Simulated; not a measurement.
The cell is CaO2 (I4/mmm) from a database structure; cell and atoms were relaxed with r2SCAN. The symmetry is I4/mmm (No. 139, tetragonal); a = 3.268 Å, c = 6.734 Å in the conventional setting, 11.99 Å³ an atom. Ca is surrounded by 10 O at 2.43–2.62 Å; O is surrounded by 1 O at 1.49 Å and 5 Ca at 2.43–2.62 Å.

```
Ca O
1.0
    -1.63423    1.63423    3.36688
     1.63423   -1.63423    3.36688
     1.63423    1.63423   -3.36688
Ca O
1 2
Cartesian
  0.0000 0.0000 3.3669
  0.0000 0.0000 5.9863
  0.0000 0.0000 0.7475
```

5 runs of the program on this cell differ in the functional (and in the settings that go with it). Levels are in eV from each run's valence top; v1 is the last filled band, c1 the first empty one.

Run A, mean stress -1.0 GPa (compression positive):
```tsv
point	v4	v3	v2	v1	c1	c2
Γ	-3.75	-3.75	-1.18	-1.18	6.95	8.70
X	-5.13	-4.23	-2.82	-0.75	8.10	10.87
P	-4.82	-4.82	-1.67	-1.67	7.10	10.88
```

Run B, mean stress -0.2 GPa (compression positive):
```tsv
point	v4	v3	v2	v1	c1	c2
Γ	-3.71	-3.71	-1.16	-1.16	5.70	7.32
X	-5.06	-4.18	-2.77	-0.74	6.75	9.54
P	-4.76	-4.76	-1.65	-1.65	5.79	9.54
```

Run C, mean stress 0.0 GPa (compression positive):
```tsv
point	v4	v3	v2	v1	c1	c2
Γ	-3.59	-3.59	-1.11	-1.11	4.27	5.46
X	-4.86	-4.02	-2.66	-0.72	4.94	7.94
P	-4.57	-4.57	-1.59	-1.59	4.12	7.95
```

Run D, mean stress -6.7 GPa (compression positive):
```tsv
point	v4	v3	v2	v1	c1	c2
Γ	-3.49	-3.49	-1.15	-1.15	3.47	4.53
X	-4.77	-3.93	-2.75	-0.75	4.05	7.11
P	-4.50	-4.50	-1.64	-1.64	3.28	7.11
```

Run E, mean stress +3.7 GPa (compression positive):
```tsv
point	v4	v3	v2	v1	c1	c2
Γ	-3.47	-3.47	-1.11	-1.11	3.71	4.73
X	-4.73	-3.90	-2.66	-0.72	4.25	7.18
P	-4.45	-4.45	-1.59	-1.59	3.48	7.18
```

Question: Match the runs to LDA, PBE, r2SCAN, HSE06, DDH-PBE0.

Answer: A is DDH-PBE0, B is HSE06, C is r2SCAN, D is LDA, E is PBE. In order of the gap: LDA 2.81, PBE 3.01, r2SCAN 3.62, HSE06 5.04, DDH-PBE0 6.26 eV.

Calculated for a static, non-magnetic cell.

The stress of a hybrid is loosely converged in these runs.

Timing: 8 timed runs behind this (inputs of 3 atoms) took 1.6 to 95 s of wall time each (median 19 s), on 2 threads of Arm Neoverse V2. Among them: LDA single point, 1.6 s; PBE band structure, 1.9 s; r2SCAN single point, 3.8 s; PBE relaxation, 15 s; r2SCAN relaxation, 23 s; HSE06 single point, 81 s. Launch command: `dft run input.yaml --threads 2 --pin off --max-ram 2211MiB --backend cpu --events-out ev --progress --plain --runs-dir out`. Each time covers all that its run computed. The hosts were shared with other jobs. The program was a development build.
